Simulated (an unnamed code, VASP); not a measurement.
# Cross-check of YVO4 (Wakefieldite-(Y)) between VASP and the unnamed code, part 2 of 3

Aim: how closely do two programs agree when they are given the same cell, functional and k mesh? The structure shown comes from an earlier run, which isn't shown and may have moved the atoms alone.

VASP 6.6.1 and the unnamed code.

So far: Starting point; the unnamed code: elastic constants, LDA.

**3. VASP: elastic constants, LDA**

Level of this step: LDA, no spin polarisation; plane waves and PAW (Y_sv, V_sv, O) (VASP).

The same cell, functional (in two slightly different forms), mesh and smearing now go to VASP, with its own data sets.

Lines of VASP's logs that name or quote its potential files are left out.

The input, INCAR:

```
SYSTEM = YVO4
PREC = Accurate
ENCUT = 600
EDIFF = 1E-08
NELM = 120
ISMEAR = 0
SIGMA = 0.02
LREAL = .FALSE.
ALGO = Normal
GGA = CA
NBANDS = 60
LASPH = .TRUE.
LORBIT = 11
LWAVE = .FALSE.
LCHARG = .FALSE.
ISIF = 3
IBRION = 6
NFREE = 2
POTIM = 0.015
NSW = 1
GGA_COMPAT = .FALSE.
EFERMI = MIDGAP
KPAR = 2
```

The input, POSCAR:

```
YVO4
1.0
   -3.5177246830      3.5177246830      3.0931513800
    3.5177246830     -3.5177246830      3.0931513800
    3.5177246830      3.5177246830     -3.0931513800
Y V O
2 2 8
Direct
    0.7500000000      0.2500000000      0.5000000000
    0.0000000000      0.0000000000      0.0000000000
    0.5000000000      0.5000000000      0.0000000000
    0.2500000000      0.7500000000      0.5000000000
    0.5097714938      0.3246696344      0.1851018594
    0.0746696344      0.3895677751      0.3148981406
    0.1395677751      0.3246696344      0.8148981406
    0.0746696344      0.7597714938      0.6851018594
    0.2402285062      0.9253303656      0.3148981406
    0.6753303656      0.4902285062      0.8148981406
    0.6104322249      0.9253303656      0.6851018594
    0.6753303656      0.8604322249      0.1851018594
```

The input, KPOINTS:

```
Automatic mesh
0
Gamma
4 4 4
0 0 0
```

PAW data sets: Y_sv, V_sv and O (LDA family, release 64).

On the command line:

```sh
mpirun -np 2 vasp_std
```

The log of the run:

```text
[banner, memory and clock lines left out]
running    2 mpi-ranks, on    1 nodes
 distrk:  each k-point on    1 cores,    2 groups
 distr:  one band on    1 cores,    1 groups

 POSCAR found type information on POSCAR Y V O
 POSCAR found :  3 types and      12 ions
 LDA part: xc-table for (Slater(with rela. corr.)+CA(PZ))
 , standard interpolation
 POSCAR, INCAR and KPOINTS ok, starting setup
 FFT: planning ... GRIDC
 FFT: planning ... GRID_SOFT
 FFT: planning ... GRID
 WAVECAR not read
 entering main loop
       N       E                     dE             d eps       ncg     rms          rms(c)
DAV:   1     0.111036346167E+04    0.11104E+04   -0.58009E+04  1560   0.184E+03
DAV:   2    -0.361613232870E+02   -0.11465E+04   -0.10948E+04  1788   0.497E+02
DAV:   3    -0.140926298048E+03   -0.10476E+03   -0.10397E+03  1932   0.155E+02
DAV:   4    -0.144519429106E+03   -0.35931E+01   -0.35845E+01  2360   0.260E+01
DAV:   5    -0.144647587340E+03   -0.12816E+00   -0.12811E+00  2160   0.416E+00    0.915E+01
DAV:   6    -0.126622718443E+03    0.18025E+02   -0.17161E+02  2120   0.914E+01    0.511E+01
DAV:   7    -0.122026456092E+03    0.45963E+01   -0.13740E+02  2020   0.958E+01    0.542E+01
DAV:   8    -0.119016838192E+03    0.30096E+01   -0.19179E+01  1796   0.199E+01    0.267E+01
DAV:   9    -0.116585740379E+03    0.24311E+01   -0.62127E+00  2212   0.209E+01    0.628E+00
DAV:  10    -0.116509275590E+03    0.76465E-01   -0.14814E+00  1944   0.644E+00    0.305E+00
DAV:  11    -0.116502975041E+03    0.63005E-02   -0.86846E-02  1840   0.244E+00    0.122E+00
DAV:  12    -0.116500862092E+03    0.21129E-02   -0.79765E-03  2100   0.703E-01    0.487E-01
DAV:  13    -0.116500543162E+03    0.31893E-03   -0.13141E-03  2152   0.337E-01    0.655E-02
DAV:  14    -0.116500552531E+03   -0.93691E-05   -0.51229E-04  1820   0.200E-01    0.110E-01
DAV:  15    -0.116500525533E+03    0.26998E-04   -0.37428E-05  1852   0.501E-02    0.593E-02
DAV:  16    -0.116500512961E+03    0.12572E-04   -0.27864E-05  2072   0.458E-02    0.103E-02
DAV:  17    -0.116500513088E+03   -0.12726E-06   -0.30774E-06  1796   0.962E-03    0.116E-02
DAV:  18    -0.116500512843E+03    0.24566E-06   -0.64661E-07  1856   0.718E-03    0.221E-03
DAV:  19    -0.116500512847E+03   -0.42710E-08   -0.54086E-08  1744   0.109E-03
   1 F= -.11650051E+03 E0= -.11650051E+03  d E =0.000000E+00
[... from here on, the cycles between the ionic steps are left out ...]
   2 F= -.11647365E+03 E0= -.11647365E+03  d E =0.000000E+00
  20 F= -.11649351E+03 E0= -.11649351E+03  d E =0.000000E+00
  21 F= -.11649351E+03 E0= -.11649351E+03  d E =0.000000E+00
  22 F= -.11650013E+03 E0= -.11650013E+03  d E =0.000000E+00
  23 F= -.11650013E+03 E0= -.11650013E+03  d E =0.000000E+00
  24 F= -.11650039E+03 E0= -.11650039E+03  d E =0.000000E+00
  25 F= -.11649447E+03 E0= -.11649447E+03  d E =0.000000E+00
  26 F= -.11649642E+03 E0= -.11649642E+03  d E =0.000000E+00
 Finite differences progress:
  Degree of freedom:  13/ 13
  Displacement:        1/  2
  Total:              25/ 26
 bond charge predicted
       N       E                     dE             d eps       ncg     rms          rms(c)
DAV:   1    -0.116499089336E+03   -0.26667E-02   -0.37792E+00  2880   0.778E+00    0.747E-01
DAV:   2    -0.116502767359E+03   -0.36780E-02   -0.59833E-02  3292   0.143E+00    0.107E+00
DAV:   3    -0.116501704561E+03    0.10628E-02   -0.39892E-03  3464   0.423E-01    0.674E-01
DAV:   4    -0.116501491426E+03    0.21313E-03   -0.42751E-03  3644   0.406E-01    0.400E-01
DAV:   5    -0.116501105196E+03    0.38623E-03   -0.12249E-03  3288   0.261E-01    0.100E-01
DAV:   6    -0.116501024778E+03    0.80419E-04   -0.70586E-04  3340   0.133E-01    0.435E-02
DAV:   7    -0.116501021627E+03    0.31511E-05   -0.90608E-05  3408   0.549E-02    0.327E-02
DAV:   8    -0.116501019937E+03    0.16895E-05   -0.21849E-05  3688   0.361E-02    0.180E-02
DAV:   9    -0.116501018580E+03    0.13568E-05   -0.38083E-06  3712   0.147E-02    0.751E-03
DAV:  10    -0.116501018210E+03    0.37062E-06   -0.23679E-06  3640   0.749E-03    0.416E-03
DAV:  11    -0.116501018215E+03   -0.52241E-08   -0.28311E-07  3296   0.311E-03    0.184E-03
DAV:  12    -0.116501018206E+03    0.86638E-08   -0.10448E-07  3164   0.163E-03    0.868E-04
DAV:  13    -0.116501018203E+03    0.25721E-08   -0.14316E-08  1784   0.805E-04
  27 F= -.11650102E+03 E0= -.11650102E+03  d E =0.000000E+00
 Finite differences progress:
  Degree of freedom:  13/ 13
  Displacement:        2/  2
  Total:              26/ 26
```

Hardware: 2 MPI ranks of AMD EPYC 9R45 (Zen 5), shared host.

From OUTCAR (step 3):

```text
ion  position               nearest neighbor table
   1  0.750  0.250  0.500-   5 2.26  10 2.26   7 2.26  12 2.26   8 2.39   9 2.39   6 2.39  11 2.39
                             4 3.09   4 3.09   2 3.84   2 3.84   2 3.84   2 3.84
   2  0.000  0.000  0.000-   8 2.26   9 2.26   6 2.26  11 2.26   5 2.39  10 2.39  12 2.39   7 2.39
                             3 3.09   3 3.09   1 3.84   1 3.84   1 3.84   1 3.84
   3  0.500  0.500  0.000-   7 1.69  12 1.69  10 1.69   5 1.69   2 3.09   2 3.09
   4  0.250  0.750  0.500-   6 1.69  11 1.69   9 1.69   8 1.69   1 3.09   1 3.09
   5  0.510  0.325  0.185-   3 1.69   1 2.26   2 2.39
   6  0.075  0.390  0.315-   4 1.69   2 2.26   1 2.39
   7  0.140  0.325  0.815-   3 1.69   1 2.26   2 2.39
   8  0.075  0.760  0.685-   4 1.69   2 2.26   1 2.39
   9  0.240  0.925  0.315-   4 1.69   2 2.26   1 2.39
  10  0.675  0.490  0.815-   3 1.69   1 2.26   2 2.39
  11  0.610  0.925  0.685-   4 1.69   2 2.26   1 2.39
  12  0.675  0.860  0.185-   3 1.69   1 2.26   2 2.39

  LATTYP: Found a body centered tetragonal cell.
 ALAT       =     7.0354493660
 C/A-ratio  =     0.8793045672

 Subroutine GETGRP returns: Found 16 space group operations
 (whereof  8 operations were pure point group operations)

The static configuration has the point symmetry D_2d.
 The point group associated with its full space group is D_4h.

 Found     13 irreducible k-points:

   k-points           NKPTS =     13   k-points in BZ     NKDIM =     13   number of bands    NBANDS=     60

   dimension x,y,z NGX =    48 NGY =   48 NGZ =   48
   dimension x,y,z NGXF=    96 NGYF=   96 NGZF=   96

   ENCUT  =  600.0 eV  44.10 Ry    6.64 a.u.  11.70 11.70 11.70*2*pi/ulx,y,z

   NELECT =      96.0000    total number of electrons

 k-points in reciprocal lattice and weights: Automatic mesh
   0.00000000  0.00000000  0.00000000       0.016
   0.25000000  0.00000000  0.00000000       0.125
   0.50000000  0.00000000  0.00000000       0.062
   0.25000000  0.25000000  0.00000000       0.125
   0.50000000  0.25000000 -0.00000000       0.250
  -0.25000000  0.25000000  0.00000000       0.062
   0.50000000  0.50000000  0.00000000       0.031
   0.25000000  0.25000000  0.25000000       0.031
  -0.25000000  0.25000000  0.25000000       0.062
   0.50000000  0.50000000  0.25000000       0.062
  -0.25000000  0.50000000  0.25000000       0.125
  -0.25000000 -0.25000000  0.25000000       0.031
   0.50000000  0.50000000  0.50000000       0.016

 average (electrostatic) potential at core
       1 -35.8372       2 -35.8270       3 -78.6539       4 -78.6276       5 -73.0005
       6 -73.0299       7 -73.0470       8 -73.0299       9 -73.0277      10 -73.0488
      11 -73.0300      12 -73.0488

 E-fermi :   2.8011

 k-point     1 :       0.0000    0.0000    0.0000
  band No.  band energies     occupation
    ...
     44       0.9333      2.00000
     45       0.9403      2.00000
     46       0.9705      2.00000
     47       0.9766      2.00000
     48       1.3501      2.00000
     49       4.2521      0.00000
     50       5.0482      0.00000
     51       5.2657      0.00000
     52       5.3250      0.00000
     53       5.6325      0.00000
    ...

 k-point     2 :       0.2500    0.0000    0.0000
  band No.  band energies     occupation
    ...
     44       0.5711      2.00000
     45       0.7769      2.00000
     46       0.9361      2.00000
     47       1.0988      2.00000
     48       1.3039      2.00000
     49       4.6226      0.00000
     50       5.0978      0.00000
     51       5.2390      0.00000
     52       5.2996      0.00000
     53       5.9513      0.00000
    ...

 k-point     3 :       0.5000    0.0000    0.0000
  band No.  band energies     occupation
    ...
     44       0.2737      2.00000
     45       0.4224      2.00000
     46       0.5401      2.00000
     47       1.1879      2.00000
     48       1.2193      2.00000
     49       5.0680      0.00000
     50       5.1826      0.00000
     51       5.2119      0.00000
     52       5.2225      0.00000
     53       6.0113      0.00000
    ...

[...]
2.215450 -0.000000  0.461929     0.283146    0.000000    0.211727
      3.517725  2.215450 -1.084647    -0.000000    0.283146    0.211727
      4.819999  0.000000  0.461929    -0.283146   -0.000000    0.211727
      3.517725 -1.302275  2.631222     0.000000    0.283146   -0.211727
      2.215450  3.517725  1.084647     0.283146    0.000000   -0.211727
      3.517725  1.302275  2.631222    -0.000000   -0.283146   -0.211727
      1.302275  0.000000  4.177798    -0.283146    0.000000   -0.211727

   2 f  =   27.509091 THz   172.844719 2PiTHz  917.604517 cm-1   113.768409 meV
             X         Y         Z           dx          dy          dz
      0.000000  3.517725  1.546576    -0.000000    0.000000    0.000000
      0.000000  0.000000  0.000000     0.000000   -0.000000   -0.000000
      0.000000  0.000000  3.093151     0.000000   -0.000000    0.000000
      3.517725  0.000000  1.546576    -0.000000    0.000000   -0.000000
     -0.000000  1.302275  2.008505    -0.000000    0.303162   -0.181914
      2.215450 -0.000000  0.461929     0.303162   -0.000000    0.181914
      3.517725  2.215450 -1.084647    -0.000000   -0.303162   -0.181914
      4.819999  0.000000  0.461929    -0.303162   -0.000000    0.181914
      3.517725 -1.302275  2.631222     0.000000    0.303162   -0.181914
      2.215450  3.517725  1.084647    -0.303162    0.000000    0.181914
      3.517725  1.302275  2.631222     0.000000   -0.303162   -0.181914
      1.302275  0.000000  4.177798     0.303162   -0.000000    0.181914

   3 f  =   26.549316 THz   166.814272 2PiTHz  885.589856 cm-1   109.799099 meV
             X         Y         Z           dx          dy          dz
      0.000000  3.517725  1.546576    -0.018209    0.026329    0.000000
      0.000000  0.000000  0.000000     0.018209   -0.026329    0.000000
      0.000000  0.000000  3.093151     0.213873   -0.309247   -0.000000
      3.517725  0.000000  1.546576    -0.213873    0.309247   -0.000000
     -0.000000  1.302275  2.008505    -0.014753    0.283443   -0.200386
      2.215450 -0.000000  0.461929     0.196027   -0.021333    0.138586
      3.517725  2.215450 -1.084647    -0.014753    0.283443    0.200386
      4.819999  0.000000  0.461929     0.196027   -0.021333   -0.138586
      3.517725 -1.302275  2.631222     0.014753   -0.283443    0.200386
      2.215450  3.517725  1.084647    -0.196027    0.021333    0.138586
      3.517725  1.302275  2.631222     0.014753   -0.283443   -0.200386
      1.302275  0.000000  4.177798    -0.196027    0.021333   -0.138586

   4 f  =   26.549316 THz   166.814272 2PiTHz  885.589856 cm-1   109.799099 meV
             X         Y         Z           dx          dy          dz
      0.000000  3.517725  1.546576    -0.026329   -0.018209    0.000000
      0.000000  0.000000  0.000000     0.026329    0.018209    0.000000
      0.000000  0.000000  3.093151     0.309247    0.213873   -0.000000
      3.517725  0.000000  1.546576    -0.309247   -0.213873   -0.000000
     -0.000000  1.302275  2.008505    -0.021333   -0.196027    0.138586
      2.215450 -0.000000  0.461929     0.283443    0.014753    0.200386
      3.517725  2.215450 -1.084647    -0.021333   -0.196027   -0.138586
      4.819999  0.000000  0.461929     0.283443    0.014753   -0.200386
      3.517725 -1.302275  2.631222     0.021333    0.196027   -0.138586
      2.215450  3.517725  1.084647    -0.283443   -0.014753    0.200386
      3.517725  1.302275  2.631222     0.021333    0.196027    0.138586
      1.302275  0.000000  4.177798    -0.283443   -0.014753   -0.200386

   5 f  =   26.229916 THz   164.807420 2PiTHz  874.935805 cm-1   108.478166 meV
             X         Y         Z           dx          dy          dz
      0.000000  3.517725  1.546576    -0.000000   -0.000000   -0.041457
      0.000000  0.000000  0.000000    -0.000000    0.000000    0.041457
      0.000000  0.000000  3.093151     0.000000    0.000000   -0.395676
      3.517725  0.000000  1.546576     0.000000   -0.000000    0.395676
     -0.000000  1.302275  2.008505    -0.000000   -0.223791    0.188011
      2.215450 -0.000000  0.461929    -0.223791    0.000000   -0.188011
      3.517725  2.215450 -1.084647    -0.000000    0.223791    0.188011
      4.819999  0.000000  0.461929     0.223791    0.000000   -0.188011
      3.517725 -1.302275  2.631222     0.000000    0.223791   -0.188011
      2.215450  3.517725  1.084647    -0.223791   -0.000000    0.188011
      3.517725  1.302275  2.631222    -0.000000   -0.223791   -0.188011
      1.302275  0.000000  4.177798     0.223791   -0.000000    0.188011

   6 f  =   25.988579 THz   163.291058 2PiTHz  866.885686 cm-1   107.480078 meV
             X         Y         Z           dx          dy          dz
      0.000000  3.517725  1.546576     0.000000   -0.000000    0.041851
      0.000000  0.000000  0.000000    -0.000000    0.000000    0.041851
      0.000000  0.000000  3.093151    -0.000000    0.000000   -0.426804
      3.517725  0.000000  1.546576     0.000000   -0.000000   -0.426804
     -0.000000  1.302275  2.008505     0.000000   -0.227019    0.165783
      2.215450 -0.000000  0.461929     0.227019    0.000000    0.165783
      3.517725  2.215450 -1.084647     0.000000    0.227019    0.165783
      4.819999  0.000000  0.461929    -0.227019    0.000000    0.165783
      3.517725 -1.302275  2.631222    -0.000000   -0.227019    0.165783
      2.215450  3.517725  1.084647    -0.227019   -0.000000    0.165783
      3.517725  1.302275  2.631222    -0.000000    0.227019    0.165783
      1.302275  0.000000  4.177798     0.227019   -0.000000    0.165783

   7 f  =   25.012563 THz   157.158566 2PiTHz  834.329281 cm-1   103.443600 meV
             X         Y         Z           dx          dy          dz
      0.000000  3.517725  1.546576    -0.001327   -0.015292   -0.000000
      0.000000  0.000000  0.000000    -0.001327   -0.015292    0.000000
      0.000000  0.000000  3.093151    -0.033887   -0.390559   -0.000000
      3.517725  0.000000  1.546576    -0.033887   -0.390559   -0.000000
     -0.000000  1.302275  2.008505     0.001144    0.353297   -0.216227
      2.215450 -0.000000  0.461929     0.030654    0.013190    0.018761
      3.517725  2.215450 -1.084647     0.001144    0.353297    0.216227
      4.819999  0.000000  0.461929     0.030654    0.013190   -0.018761
      3.517725 -1.302275  2.631222     0.001144    0.353297   -0.216227
      2.215450  3.517725  1.084647     0.030654    0.013190   -0.018761
      3.517725  1.302275  2.631222     0.001144    0.353297    0.216227
      1.302275  0.000000  4.177798     0.030654    0.013190    0.018761

   8 f  =   25.012563 THz   157.158566 2PiTHz  834.329281 cm-1   103.443600 meV
             X         Y         Z           dx          dy          dz
      0.000000  3.517725  1.546576     0.015292   -0.001327    0.000000
      0.000000  0.000000  0.000000     0.015292   -0.001327   -0.000000
      0.000000  0.000000  3.093151     0.390559   -0.033887    0.000000
      3.517725  0.000000  1.546576     0.390559   -0.033887   -0.000000
     -0.000000  1.302275  2.008505    -0.013190    0.030654   -0.018761
      2.215450 -0.000000  0.461929    -0.353297    0.001144   -0.216227
      3.517725  2.215450 -1.084647    -0.013190    0.030654    0.018761
      4.819999  0.000000  0.461929    -0.353297    0.001144    0.216227
      3.517725 -1.302275  2.631222    -0.013190    0.030654   -0.018761
    [... 421 further lines ...]
      3.517725  1.302275  2.631222     0.010617    0.197843   -0.000353
      1.302275  0.000000  4.177798     0.010616    0.197864   -0.000019

 ELASTIC MODULI CONTR FROM IONIC RELAXATION (kBar)
 Direction    XX          YY          ZZ          XY          YZ          ZX
 --------------------------------------------------------------------------------
 XX       -1065.3353    345.3730   -411.4355     -0.0000     -0.0000     -0.0000
 YY         345.3730  -1065.3353   -411.4355      0.0000      0.0000     -0.0000
 ZZ        -411.4355   -411.4355   -573.1556      0.0000     -0.0000      0.0000
 XY          -0.0000      0.0000      0.0000    -92.8932     -0.0000      0.0000
 YZ          -0.0000      0.0000     -0.0000      0.0000   -606.9824      0.0000
 ZX           0.0000     -0.0000     -0.0000      0.0000     -0.0000   -606.9823
 --------------------------------------------------------------------------------

 TOTAL ELASTIC MODULI (kBar)
 Direction    XX          YY          ZZ          XY          YZ          ZX
 --------------------------------------------------------------------------------
 XX        2733.7071    575.0648    937.1536     -0.0000     -0.0000     -0.0000
 YY         575.0648   2733.7071    937.1536      0.0000      0.0000     -0.0000
 ZZ         937.1536    937.1536   3406.3598      0.0000     -0.0000      0.0000
 XY          -0.0000      0.0000      0.0000    161.9692     -0.0000      0.0000
 YZ          -0.0000      0.0000     -0.0000      0.0000    463.2424      0.0000
 ZX           0.0000     -0.0000     -0.0000      0.0000     -0.0000    463.2424
 --------------------------------------------------------------------------------

 total charge
# of ion       s       p       d       f       tot
--------------------------------------------------
    1        2.164   6.491   0.992   0.156   9.803
    2        2.164   6.491   0.992   0.156   9.803
    3        2.436   6.486   3.387   0.000  12.310
    4        2.436   6.486   3.387   0.000  12.310
    5        1.565   3.465   0.000   0.000   5.030
    6        1.565   3.465   0.000   0.000   5.030
    7        1.565   3.465   0.000   0.000   5.030
    8        1.565   3.465   0.000   0.000   5.030
    9        1.565   3.465   0.000   0.000   5.030
   10        1.565   3.465   0.000   0.000   5.030
   11        1.565   3.465   0.000   0.000   5.030
   12        1.565   3.465   0.000   0.000   5.030
--------------------------------------------------
tot         21.720  53.678   8.758   0.311  84.468

[... 2 further parts left out ...]
```

CONTCAR:

```
YVO4
   1.00000000000000
    -3.5177246830000000    3.5177246830000000    3.0931513800000001
     3.5177246830000000   -3.5177246830000000    3.0931513800000001
     3.5177246830000000    3.5177246830000000   -3.0931513800000001
  Y               V               O
     2     2     8
Direct
     0.7500000000000000    0.2500000000000000    0.5000000000000000
     0.0000000000000000    0.0000000000000000    0.0000000000000000
     0.5000000000000000    0.5000000000000000    0.0000000000000000
     0.2500000000000000    0.7500000000000000    0.5000000000000000
     0.5073467822102323    0.3222449228102327    0.1851018593999996
     0.0746696344000028    0.3895677750999980    0.3148981406000004
     0.1395677750999980    0.3246696344000028    0.8148981406000004
     0.0746696344000028    0.7597714938000024    0.6851018593999996
     0.2402285061999976    0.9253303655999972    0.3148981406000004
     0.6753303655999972    0.4902285061999976    0.8148981406000004
     0.6104322249000020    0.9253303655999972    0.6851018593999996
     0.6753303655999972    0.8604322249000020    0.1851018593999996
```

This run has no spin polarisation, so a moment on V, if there is one, isn't seen.

Levels, forces or a CONTCAR printed for this step are those of its last displaced cell, not of the structure at rest.

[end of part 2 of 3]

[Lines on the potential files, build, host, timing and source positions are cut from VASP's logs without a mark.]

[Logs are printed without paths, hosts, clocks, repeated set-up lines and the standing remarks that a program may print on its own settings, such as how far it seeks lower states.]

[Hosts, paths, dates, database ids (printed as entryN), source tags and the programs' standing remarks are cut or masked in the printed files.]

[VASP runs that did not converge can be left out without a line of their own.]
